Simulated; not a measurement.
Input and command of a calculation (plane waves; scalar-relativistic PAW potentials unless the input names others):

```yaml
crystal:
  lattice:
    - [3.37034897, 0.0, 0.0]
    - [0.0, 3.37034897, 0.0]
    - [0.0, 0.0, 3.4546076942]
  atoms:
    - { symbol: Sc, position: [0.5, 0.5, 0.5] }
    - { symbol: Al, position: [0.0, 0.0, 0.0] }
basis:
  ecutwfc: 420
kpoints:
  mp_grid: { grid: [14, 14, 14] }
hamiltonian:
  xc: pbesol
  hubbard: { sites: [{ species: Sc, l: f, u_eff: 4.0 }] }
scf:
  occupations: { method: gaussian, width: 0.15 }
  max_iter: 80
output:
  forces: true
  eigenvalues: true
  stress: true
```

```bash
dft run input.yaml --threads 1 --pin off --max-ram 2560MiB --backend cpu --events-out ev --progress --plain --runs-dir out
```

Task: What is wrong with this input?

Result: The program refuses it, because of a U on a shell that isn't there (hamiltonian.hubbard: not typed → {"sites": [{"species": "Sc", "l": "f", "u_eff": 4.0}]}). Without that key it is accepted.

Abridged log:
```
Error: inconsistent input (hamiltonian.hubbard.sites[].l, hamiltonian.hubbard.sites[].shell): the file of Sc doesn't list 4f, and it can't be added: PBE doesn't bind the shell 4f of the free atom, whose level lies at +1.03 eV. Type an atom or ion with it (hamiltonian.pseudopotentials.projection_atoms), take another file or name another shell
```

Cost: 1 run of about 0.0063 core-minutes, on Intel Xeon Processor @ 2.50GHz (Skylake/Cascade Lake) (shared hosts).